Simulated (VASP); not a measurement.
NbTe2: equation of state with PBE

The system is NbTe2.

```xyz
3
Lattice="3.7205 0.0000 0.0000 -1.8602 3.2220 0.0000 0.0000 0.0000 7.1483" Properties=species:S:1:pos:R:3 pbc="T T T"
Te    0.0000    2.1480    1.8183
Te    1.8602    1.0740    5.3300
Nb    0.0000    0.0000    0.0000
```

Measurements of this composition are mostly on another form, of space group No. 12.

```json
{
  "Program": "VASP 6.6.1",
  "Task": "equation of state",
  "Functional": "PBE",
  "Potentials or basis": "VASP PAW PBE potentials, release 64 (Te, Nb_sv)",
  "Cutoff": "520 eV",
  "k mesh": "8 × 8 × 4",
  "Occupations": "fermi-dirac, width 0.05 eV",
  "Spin": "no spin polarisation"
}
```

- Equilibrium volume: 28.41 Å³/atom
- Bulk modulus at fixed shape and positions: 75 GPa
- Pressure derivative of the bulk modulus: 4.4

Energy against volume, from the lowest point:
```csv
volume (Å³/atom),energy (meV/atom)
26.849,22.22
27.421,8.52
27.992,1.34
28.563,0.00
29.134,3.91
29.706,12.53
30.277,25.37
```

All runs of the series together: 6.6 min on 1 thread of Intel(R) Xeon(R) Platinum 8488C (Sapphire Rapids), on a shared host.

Caveat: the cell was scaled at fixed shape and fractional positions, which overstates the stiffness of a crystal with free parameters, most of all of layers and chains; this functional lacks dispersion, which binds the layers, so the pressure and a relaxed spacing across them are unreliable. Spin-orbit coupling is left out, which matters for the levels of Te.
